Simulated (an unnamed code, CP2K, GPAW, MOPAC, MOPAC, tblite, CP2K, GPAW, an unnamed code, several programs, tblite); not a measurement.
# WO3 from cheap methods to r2SCAN

Aim: run WO3 through methods of unlike cost and see what each gets.

Method: no spin polarisation, static lattice; gaps from single points on the cell relaxed beforehand with r²SCAN, in MOPAC, tblite, CP2K, GPAW, the unnamed code (versions at each run).

### Step 1. Starting point

Symmetry: Pm-3m, No. 221, cubic system. Conventional cell: a = 3.796 Å, b = 3.796 Å, c = 3.796 Å, α = 90.00°, β = 90.00°, γ = 90.00°. Around W (site symmetry m-3m) lie 6 O at 1.90 Å. O (site symmetry 4/mmm) has 2 W at 1.90 Å as nearest neighbours.

Structure file:

```cif
data_structure
_symmetry_space_group_name_H-M 'Pm-3m'
_symmetry_Int_Tables_number 221
_cell_length_a 3.7964
_cell_length_b 3.7964
_cell_length_c 3.7964
_cell_angle_alpha 90.000
_cell_angle_beta 90.000
_cell_angle_gamma 90.000
_cell_volume 54.72
loop_
_atom_site_label
_atom_site_type_symbol
_atom_site_symmetry_multiplicity
_atom_site_Wyckoff_symbol
_atom_site_fract_x
_atom_site_fract_y
_atom_site_fract_z
_atom_site_occupancy
W1 W 1 a 0.00000 0.00000 0.00000 1
O1 O 3 d 0.00000 0.00000 0.50000 1
```

The structure type (database structure) is imposed and need not be the compound's stable one.

### Step 2. PM6 (semi-empirical, MOPAC 23.2.5)

The gap of PM6 and PM7 is a difference of Hartree-Fock-like orbital energies, with no screening; it often comes out too large, and it hangs on the parameters.

run.mop reads:

```
PM6 1SCF GRADIENTS AUX(PRECISION=6) THREADS=1
crystal as a cluster of 3x3x3 conventional cells

W 0.000000 1 0.000000 1 0.000000 1
O 0.000000 1 0.000000 1 1.898215 1
O 0.000000 1 1.898215 1 0.000000 1
O 1.898215 1 0.000000 1 0.000000 1
W 0.000000 1 0.000000 1 3.796430 1
O 0.000000 1 0.000000 1 5.694645 1
O 0.000000 1 1.898215 1 3.796430 1
O 1.898215 1 0.000000 1 3.796430 1
W 0.000000 1 0.000000 1 7.592860 1
O 0.000000 1 0.000000 1 9.491076 1
O 0.000000 1 1.898215 1 7.592860 1
O 1.898215 1 0.000000 1 7.592860 1
W 0.000000 1 3.796430 1 0.000000 1
O 0.000000 1 3.796430 1 1.898215 1
O 0.000000 1 5.694645 1 0.000000 1
O 1.898215 1 3.796430 1 0.000000 1
W 0.000000 1 3.796430 1 3.796430 1
O 0.000000 1 3.796430 1 5.694645 1
O 0.000000 1 5.694645 1 3.796430 1
O 1.898215 1 3.796430 1 3.796430 1
W 0.000000 1 3.796430 1 7.592860 1
O 0.000000 1 3.796430 1 9.491076 1
O 0.000000 1 5.694645 1 7.592860 1
O 1.898215 1 3.796430 1 7.592860 1
W 0.000000 1 7.592860 1 0.000000 1
O 0.000000 1 7.592860 1 1.898215 1
O 0.000000 1 9.491076 1 0.000000 1
O 1.898215 1 7.592860 1 0.000000 1
W 0.000000 1 7.592860 1 3.796430 1
O 0.000000 1 7.592860 1 5.694645 1
O 0.000000 1 9.491076 1 3.796430 1
O 1.898215 1 7.592860 1 3.796430 1
W 0.000000 1 7.592860 1 7.592860 1
O 0.000000 1 7.592860 1 9.491076 1
O 0.000000 1 9.491076 1 7.592860 1
O 1.898215 1 7.592860 1 7.592860 1
W 3.796430 1 0.000000 1 0.000000 1
O 3.796430 1 0.000000 1 1.898215 1
O 3.796430 1 1.898215 1 0.000000 1
O 5.694645 1 0.000000 1 0.000000 1
W 3.796430 1 0.000000 1 3.796430 1
O 3.796430 1 0.000000 1 5.694645 1
O 3.796430 1 1.898215 1 3.796430 1
O 5.694645 1 0.000000 1 3.796430 1
W 3.796430 1 0.000000 1 7.592860 1
O 3.796430 1 0.000000 1 9.491076 1
O 3.796430 1 1.898215 1 7.592860 1
O 5.694645 1 0.000000 1 7.592860 1
W 3.796430 1 3.796430 1 0.000000 1
O 3.796430 1 3.796430 1 1.898215 1
O 3.796430 1 5.694645 1 0.000000 1
O 5.694645 1 3.796430 1 0.000000 1
W 3.796430 1 3.796430 1 3.796430 1
O 3.796430 1 3.796430 1 5.694645 1
O 3.796430 1 5.694645 1 3.796430 1
O 5.694645 1 3.796430 1 3.796430 1
W 3.796430 1 3.796430 1 7.592860 1
O 3.796430 1 3.796430 1 9.491076 1
O 3.796430 1 5.694645 1 7.592860 1
O 5.694645 1 3.796430 1 7.592860 1
W 3.796430 1 7.592860 1 0.000000 1
O 3.796430 1 7.592860 1 1.898215 1
O 3.796430 1 9.491076 1 0.000000 1
O 5.694645 1 7.592860 1 0.000000 1
W 3.796430 1 7.592860 1 3.796430 1
O 3.796430 1 7.592860 1 5.694645 1
O 3.796430 1 9.491076 1 3.796430 1
O 5.694645 1 7.592860 1 3.796430 1
W 3.796430 1 7.592860 1 7.592860 1
O 3.796430 1 7.592860 1 9.491076 1
O 3.796430 1 9.491076 1 7.592860 1
O 5.694645 1 7.592860 1 7.592860 1
W 7.592860 1 0.000000 1 0.000000 1
O 7.592860 1 0.000000 1 1.898215 1
O 7.592860 1 1.898215 1 0.000000 1
O 9.491076 1 0.000000 1 0.000000 1
W 7.592860 1 0.000000 1 3.796430 1
O 7.592860 1 0.000000 1 5.694645 1
O 7.592860 1 1.898215 1 3.796430 1
O 9.491076 1 0.000000 1 3.796430 1
W 7.592860 1 0.000000 1 7.592860 1
O 7.592860 1 0.000000 1 9.491076 1
O 7.592860 1 1.898215 1 7.592860 1
O 9.491076 1 0.000000 1 7.592860 1
W 7.592860 1 3.796430 1 0.000000 1
O 7.592860 1 3.796430 1 1.898215 1
O 7.592860 1 5.694645 1 0.000000 1
O 9.491076 1 3.796430 1 0.000000 1
W 7.592860 1 3.796430 1 3.796430 1
O 7.592860 1 3.796430 1 5.694645 1
O 7.592860 1 5.694645 1 3.796430 1
O 9.491076 1 3.796430 1 3.796430 1
W 7.592860 1 3.796430 1 7.592860 1
O 7.592860 1 3.796430 1 9.491076 1
O 7.592860 1 5.694645 1 7.592860 1
O 9.491076 1 3.796430 1 7.592860 1
W 7.592860 1 7.592860 1 0.000000 1
O 7.592860 1 7.592860 1 1.898215 1
O 7.592860 1 9.491076 1 0.000000 1
O 9.491076 1 7.592860 1 0.000000 1
W 7.592860 1 7.592860 1 3.796430 1
O 7.592860 1 7.592860 1 5.694645 1
O 7.592860 1 9.491076 1 3.796430 1
O 9.491076 1 7.592860 1 3.796430 1
W 7.592860 1 7.592860 1 7.592860 1
O 7.592860 1 7.592860 1 9.491076 1
O 7.592860 1 9.491076 1 7.592860 1
O 9.491076 1 7.592860 1 7.592860 1
Tv 11.389291 1 0.000000 1 0.000000 1
Tv 0.000000 1 11.389291 1 0.000000 1
Tv 0.000000 1 0.000000 1 11.389291 1
```

On the command line:

```
$ mopac run.mop
```

Log (excerpt; [...] marks lines left out):

```text
[...]
           Empirical Formula: O81 W27  =   108 atoms
[...]
     SCF FIELD WAS ACHIEVED
[...]
                                                       MOPAC v23.2.5 Linux
          FINAL HEAT OF FORMATION =      -5073.05262 KCAL/MOL =  -21225.65215 KJ/MOL
          H.o.F. per unit cell    =       -187.89084 KCAL, for 27 unit cells, unit cell = O3 W1
          GRADIENT NORM           =       1137.09348          =       109.41688 PER ATOM
          IONIZATION POTENTIAL    =          1.928394 EV
          HOMO LUMO ENERGIES (EV) =         -1.928  4.634
          NO. OF FILLED LEVELS    =        324
          MOLECULAR WEIGHT        =       6259.9014         POINT GROUP:  C3v
          VOLUME OF UNIT CELL     =       1477.373 CUBIC ANGSTROMS
          DENSITY                 =          7.036 GRAMS/CC
                              A   =         11.389 ANGSTROMS
                              B   =         11.389 ANGSTROMS
                              C   =         11.389 ANGSTROMS
[...]
                             CARTESIAN COORDINATES
   1    W        0.000000000     0.000000000     0.000000000
   2    O        0.000000000     0.000000000     1.898215000
   3    O        0.000000000     1.898215000     0.000000000
   4    O        1.898215000     0.000000000     0.000000000
   5    W        0.000000000     0.000000000     3.796430000
   6    O        0.000000000     0.000000000     5.694645000
   7    O        0.000000000     1.898215000     3.796430000
   8    O        1.898215000     0.000000000     3.796430000
   9    W        0.000000000     0.000000000     7.592860000
  10    O        0.000000000     0.000000000     9.491076000
  11    O        0.000000000     1.898215000     7.592860000
  12    O        1.898215000     0.000000000     7.592860000
  13    W        0.000000000     3.796430000     0.000000000
[...]
              NET ATOMIC CHARGES AND DIPOLE CONTRIBUTIONS
  ATOM NO.   TYPE          CHARGE      No. of ELECS.   s-Pop       p-Pop       d-Pop
    1          W           0.599622        5.4004     0.85247     1.71337     2.83454
    2          O          -0.199637        6.1996     1.56433     4.63531
    3          O          -0.199632        6.1996     1.56433     4.63531
    4          O          -0.199625        6.1996     1.56433     4.63530
    5          W           0.599392        5.4006     0.85257     1.71318     2.83486
    6          O          -0.199879        6.1999     1.56405     4.63583
    7          O          -0.199645        6.1996     1.56433     4.63531
    8          O          -0.199638        6.1996     1.56433     4.63531
    9          W           0.599853        5.4001     0.85237     1.71356     2.83422
   10          O          -0.200121        6.2001     1.56378     4.63634
   11          O          -0.199620        6.1996     1.56432     4.63530
   12          O          -0.199613        6.1996     1.56432     4.63529
[...]
 * JOB ENDED NORMALLY *
[...]
```

Hardware: 1 thread of Arm Neoverse V1, shared host.

Gap 6.56 eV. The 108 atoms of the cluster fold only a few k-points onto the zone centre, so gap and energy may not be converged in the cluster's size.

### Step 3. GFN2-xTB (tight binding, tblite 0.8.0)

run.py reads:

```python
import json
from ase import Atoms
from ase.build import make_supercell
from ase.units import Bohr, GPa, Hartree
from tblite.interface import Calculator

atoms = Atoms(['W', 'O', 'O', 'O'],
              cell=[[3.79643021, 0.0, 0.0], [0.0, 3.79643021, 0.0], [0.0, 0.0, 3.79643021]],
              scaled_positions=[[0.0, 0.0, 0.0], [0.0, 0.0, 0.5], [0.0, 0.5, 0.0], [0.5, 0.0, 0.0]],
              pbc=True)
cluster = make_supercell(atoms, [[3, 0, 0], [0, 3, 0], [0, 0, 3]])
calc = Calculator('GFN2-xTB', cluster.numbers, cluster.positions / Bohr, lattice=cluster.cell[:] / Bohr, periodic=cluster.pbc)
calc.set('temperature', 0.02 / Hartree)
calc.set('max-iter', 150)
res = calc.singlepoint()
levels = res.get('orbital-energies') * Hartree
nv = round(res.get('orbital-occupations').sum() / 2)
cells = len(cluster) // len(atoms)
out = {'energy_per_cell': res.get('energy') * Hartree / cells, 'homo': levels[nv - 1], 'lumo': levels[nv],
       'stress': (-res.get('virial') * Hartree / cluster.get_volume() / GPa).tolist(), 'charges': res.get('charges')[:len(atoms)].tolist(), 'electrons': 2 * nv / cells}
json.dump(out, open('results.json', 'w'))
for key, value in out.items():
    print(key, value)
```

On the command line:

```
$ python run.py
```

Log:

```text
------------------------------------------------------------
  cycle        total energy    energy error   density error
------------------------------------------------------------
      1     -357.0434628428  -3.5782129E+02   6.4356894E-01
      2     -316.9299586955   4.0113504E+01   6.7928427E-01
      3     -390.5483359598  -7.3618377E+01   3.0576600E-01
      4     -397.0992611803  -6.5509252E+00   1.6319833E-02
      5     -397.0307403643   6.8520816E-02   4.1866383E-02
      6     -397.0953810528  -6.4640689E-02   3.8632112E-02
      7     -397.1625588325  -6.7177780E-02   1.4550932E-02
      8     -397.1780623047  -1.5503472E-02   1.6956336E-03
      9     -397.1780684737  -6.1690220E-06   1.8726124E-03
     10     -397.1780731489  -4.6752093E-06   1.7068307E-03
     11     -397.1781477869  -7.4637948E-05   6.5384978E-04
     12     -397.1781528887  -5.1017876E-06   5.0475699E-04
     13     -397.1781625929  -9.7041904E-06   1.5626092E-04
     14     -397.1781629797  -3.8687961E-07   4.6949634E-05
     15     -397.1781629987  -1.8977289E-08   3.1401000E-05
     16     -397.1781630081  -9.4144639E-09   2.3756928E-05
     17     -397.1781630159  -7.8037488E-09   5.9834282E-06
------------------------------------------------------------

energy_per_cell -400.2877153435388
homo -13.82093024801342
lumo -12.938196175309459
stress [[6.904862267255856, -1.9494782411679833e-07, -1.949611901633916e-07], [-1.949478240933199e-07, 6.904862267350218, -1.949683980675842e-07], [-1.9496119020843956e-07, -1.9496839782162607e-07, 6.904862267272771]]
charges [1.0733898859308324, -0.35779801633001607, -0.35779801646814446, -0.35779801651385945]
electrons 24.0
```

Hardware: 1 thread of Arm Neoverse V1, shared host.

Gap 0.88 eV; pressure 6.9 GPa. The 108 atoms of the cluster fold only a few k-points onto the zone centre, so gap and energy may not be converged in the cluster's size.

Further single points at scaled volumes (the reference cell, shape and fractional coordinates held; logs not shown):

| volume (Å³/atom) | energy (meV/atom, from the lowest) |
| --- | --- |
| 12.04 | 168.2 |
| 12.86 | 77.8 |
| 13.68 | 26.8 |
| 14.50 | 3.5 |
| 15.32 | 0.0 |

A third-order Birch-Murnaghan fit gives V₀ = 15.08 Å³ an atom and B₀ = 55 GPa, with shape and fractional coordinates held.

### Step 4. PBE/DZVP (small basis, CP2K 2026.2)

A small atomic basis brings errors of its own in gap and pressure, and the grid adds noise to the pressure.

run.inp reads:

```
&GLOBAL
 PROJECT run
 RUN_TYPE ENERGY_FORCE
 PRINT_LEVEL LOW
&END GLOBAL
&FORCE_EVAL
 METHOD QS
 STRESS_TENSOR ANALYTICAL
 &DFT
  BASIS_SET_FILE_NAME BASIS_MOLOPT
  POTENTIAL_FILE_NAME GTH_POTENTIALS
  &QS
   EXTRAPOLATION USE_GUESS
  &END QS
  &MGRID
   CUTOFF 500
   REL_CUTOFF 50
  &END MGRID
  &XC
   &XC_FUNCTIONAL PBE
   &END XC_FUNCTIONAL
  &END XC
  &KPOINTS
   SCHEME MONKHORST-PACK 5 5 5
   SYMMETRY F
   FULL_GRID F
  &END KPOINTS
  &SCF
   ADDED_MOS 10
   EPS_SCF 1e-6
   MAX_SCF 80
   &DIAGONALIZATION
   &END DIAGONALIZATION
   &MIXING
    METHOD BROYDEN_MIXING
    ALPHA 0.3
   &END MIXING
   &SMEAR
    METHOD FERMI_DIRAC
    ELECTRONIC_TEMPERATURE [K] 232
   &END SMEAR
   &PRINT
    &ITERATION_INFO
    &END ITERATION_INFO
   &END PRINT
  &END SCF
  &PRINT
   &BAND_STRUCTURE
    FILE_NAME bands.bs
    ADDED_MOS 6
    &KPOINT_SET
     UNITS B_VECTOR
     SPECIAL_POINT 0.00000000 0.00000000 0.00000000
     NPOINTS 0
    &END KPOINT_SET
    &KPOINT_SET
     UNITS B_VECTOR
     SPECIAL_POINT 0.00000000 0.50000000 0.00000000
     NPOINTS 0
    &END KPOINT_SET
    &KPOINT_SET
     UNITS B_VECTOR
     SPECIAL_POINT 0.50000000 0.50000000 0.00000000
     NPOINTS 0
    &END KPOINT_SET
    &KPOINT_SET
     UNITS B_VECTOR
     SPECIAL_POINT 0.50000000 0.50000000 0.50000000
     NPOINTS 0
    &END KPOINT_SET
    &KPOINT_SET
     UNITS B_VECTOR
     SPECIAL_POINT 0.25000000 0.00000000 0.00000000
     NPOINTS 0
    &END KPOINT_SET
    &KPOINT_SET
     UNITS B_VECTOR
     SPECIAL_POINT 0.00000000 0.25000000 0.00000000
     NPOINTS 0
    &END KPOINT_SET
    &KPOINT_SET
     UNITS B_VECTOR
     SPECIAL_POINT 0.00000000 0.00000000 0.25000000
     NPOINTS 0
    &END KPOINT_SET
    &KPOINT_SET
     UNITS B_VECTOR
     SPECIAL_POINT 0.25000000 0.25000000 0.00000000
     NPOINTS 0
    &END KPOINT_SET
    &KPOINT_SET
     UNITS B_VECTOR
     SPECIAL_POINT 0.25000000 0.00000000 0.25000000
     NPOINTS 0
    &END KPOINT_SET
    &KPOINT_SET
     UNITS B_VECTOR
     SPECIAL_POINT 0.00000000 0.25000000 0.25000000
     NPOINTS 0
    &END KPOINT_SET
    &KPOINT_SET
     UNITS B_VECTOR
     SPECIAL_POINT 0.25000000 0.25000000 0.25000000
     NPOINTS 0
    &END KPOINT_SET
   &END BAND_STRUCTURE
  &END PRINT
 &END DFT
 &SUBSYS
  &CELL
   A 3.79643021 0.00000000 0.00000000
   B -0.00000000 3.79643021 0.00000000
   C -0.00000000 -0.00000000 3.79643021
  &END CELL
  &COORD
   SCALED
   W 0.00000000 -0.00000000 0.00000000
   O -0.00000000 0.00000000 0.50000000
   O -0.00000000 0.50000000 -0.00000000
   O 0.50000000 -0.00000000 -0.00000000
  &END COORD
  &KIND W
   BASIS_SET DZVP-MOLOPT-SR-GTH
   POTENTIAL GTH-PBE
  &END KIND
  &KIND O
   BASIS_SET DZVP-MOLOPT-SR-GTH
   POTENTIAL GTH-PBE
  &END KIND
 &END SUBSYS
 &PRINT
  &STRESS_TENSOR
  &END STRESS_TENSOR
  &FORCES
  &END FORCES
 &END PRINT
&END FORCE_EVAL
```

On the command line:

```
$ cp2k.psmp -i run.inp
```

Log (excerpt; [...] marks lines left out):

```text
[...]
 CP2K| version string:                                       CP2K version 2026.2
[...]
                             - Atoms:                                          4
[...]
                             - Spherical basis functions:                     65
[...]
 Number of electrons:                                                         32
[...]
     1 NoMix/Diag. 0.30E+00     1.79299083      -116.6900287667 -1.17E+02
[...]
    11 Broy./Diag. 0.30E+00     0.00000053      -116.4627972933 -4.18E-05
  *** SCF run converged in    11 steps ***
[...]
  Overlap energy of the core charge distribution:               0.00000020204276
  Self energy of the core charge distribution:               -226.96858269566351
  Core Hamiltonian energy:                                     57.66146409966392
  Hartree energy:                                              71.03515722666768
  Exchange-correlation energy:                                -18.19083612571751
  Electronic entropic energy:                                  -0.00000000034221
  Fermi energy:                                                 0.14678775208295
  Total energy:                                              -116.46279729334890
  Total energy (extrapolated to T->0):                       -116.46279729317780
[...]
 ENERGY| Total FORCE_EVAL ( QS ) energy [hartree]           -116.462822009020798
 FORCES| Atomic forces [hartree/bohr]
 FORCES|   Atom     x               y               z               |f|
 FORCES|      1  1.12543543E-09  1.12536703E-09  1.12538827E-09   1.94924463E-09
 FORCES|      2  8.63629476E-10  8.63640042E-10 -1.34031635E-09   1.81333337E-09
 FORCES|      3  8.63625936E-10 -1.34030518E-09  8.63623838E-10   1.81331571E-09
 FORCES|      4 -1.34032932E-09  8.63652262E-10  8.63631202E-10   1.81334960E-09
 FORCES| Sum     1.51236152E-09  1.51235415E-09  1.51232696E-09
 FORCES| Total atomic force                                       2.61946279E-09
[...]
```

Gap 0.51 eV; pressure 2.1 GPa.

Further single points at scaled volumes (the reference cell, shape and fractional coordinates held; logs not shown):

| volume (Å³/atom) | energy (meV/atom, from the lowest) |
| --- | --- |
| 12.04 | 210.4 |
| 12.86 | 52.9 |
| 13.68 | 0.0 |
| 14.50 | 22.8 |
| 15.32 | 100.2 |

A third-order Birch-Murnaghan fit gives V₀ = 13.80 Å³ an atom and B₀ = 234 GPa, with shape and fractional coordinates held.

### Step 5. coarse PBE (low cutoff and mesh, the unnamed code)

input.yaml reads:

```yaml
crystal:
  lattice:
    - [3.796430211, 0.0, 0.0]
    - [0.0, 3.796430211, 0.0]
    - [0.0, 0.0, 3.796430211]
  atoms:
    - { symbol: W, position: [0.0, 0.0, 0.0] }
    - { symbol: O, position: [0.0, 0.0, 0.5] }
    - { symbol: O, position: [0.0, 0.5, 0.0] }
    - { symbol: O, position: [0.5, 0.0, 0.0] }
kpoints:
  mp_grid: { grid: [4, 4, 4] }
  band_path:
    path: [[0.0, 0.0, 0.0], [0.0, 0.5, 0.0], [0.5, 0.5, 0.0], [0.5, 0.5, 0.5]]
    npoints: 1
hamiltonian:
  xc: pbe
scf:
  occupations: { method: fermi_dirac, width: 0.02 }
  n_extra_bands: 5
output:
  forces: true
  stress: true
  eigenvalues: true
basis:
  ecutwfc: 260
```

On the command line:

```
$ dft run input.yaml --threads 2 --pin off --max-ram 2764MiB --backend cpu --events-out ev --progress --plain --runs-dir out
```

Log (excerpt; [...] marks lines left out):

```text
Warning: basis.ecutwfc = 260 eV is below the records' recommended 420 eV, and the density's cutoff is lower with it unless basis.ecutrho_ratio is high enough to keep the records' density cutoff: compare with a run at a higher cutoff
Warning: RAYON_NUM_THREADS=2 ignored (pool sized by the plan → 2); use --threads N
scf.n_extra_bands = 5 over 16 filled bands (N_el = 32.0): the run solves 21 bands
[...]
Pseudopotentials: kind: paw
Pseudopotential: W, paw, valence charge 14, recommended cutoff 420 eV (normal), W.paw
Pseudopotential: O, paw, valence charge 6, recommended cutoff 420 eV (normal), O.paw
Functional definition: PBE
[...]
Crystal: 4 atoms, lattice volume = 54.718 Å³
Basis set: ecut = 260 eV, 485 PW (Γ), exchange–correlation on 40×40×40 points (8 copies of the dense FFT grid, shifted against one another)
Bands: 21, of which v1, the nominal top of the filled ones, is band 16 counted from 1 (15 counted from 0)
Symmetry: 48 space group operations
[...]
SCF iter   8: F=-12083.844808 eV  HF=-12083.844808 eV  |F-HF|=1.36e-8  |Δ(HF+E_count)|=   4.72e-7  Δρ=1.38e-5  dr2=3.86e-8  ethr=3.13e-10  ⟨swp⟩=6.7  Hψ=913  notcnv=0
[...]
NSCF: frozen V_eff on 4 k-points
SCF converged after 8 iterations
Free energy (F): -12083.844808 eV
[...]
E sigma→0 (E₀):  -12083.844808 eV
Fermi energy:    6.494853 eV
[...]
--- Forces (eV/Å), atoms counted from 1 ---
  atom   1  W     -0.00000000     0.00000000    -0.00000000
  atom   2  O      0.00000000     0.00000000     0.00000000
  atom   3  O      0.00000000    -0.00000000    -0.00000000
  atom   4  O     -0.00000000    -0.00000000     0.00000000
[...]
--- Stress (GPa, compression-positive) ---
        5.306854       0.000000       0.000000
       -0.000000       5.306854       0.000000
       -0.000000       0.000000       5.306854
  P = ⅓ Tr σ = 5.3069 GPa (53.069 kbar)
--- Band table (eV; the first three rows and the last of 10) ---
  k-point 0: bands = ["-68.7753", "-32.8841", "-32.8841", "-32.8841", "-12.5165", "-11.7357", "-11.7357", "3.2848", "3.2848", "3.2848", "5.1286", "5.1286", "5.1286", "5.1338", "5.1338", "5.1338", "6.8280", "6.8280", "6.8280", "11.8622", "11.8622"]
[...]
```

It took 0.51 s on 2 threads of Arm Neoverse V1, shared host; peak memory 0.26 GiB.

Gap 0.67 eV; pressure 5.3 GPa.

Further single points at scaled volumes (the reference cell, shape and fractional coordinates held; logs not shown):

| volume (Å³/atom) | energy (meV/atom, from the lowest) |
| --- | --- |
| 12.59 | 106.7 |
| 13.13 | 54.4 |
| 13.68 | 0.0 |
| 14.23 | 0.8 |
| 14.77 | 28.5 |
| 15.32 | 82.3 |

No fit is made from these points.

(Part 1 of 2 ends here.)
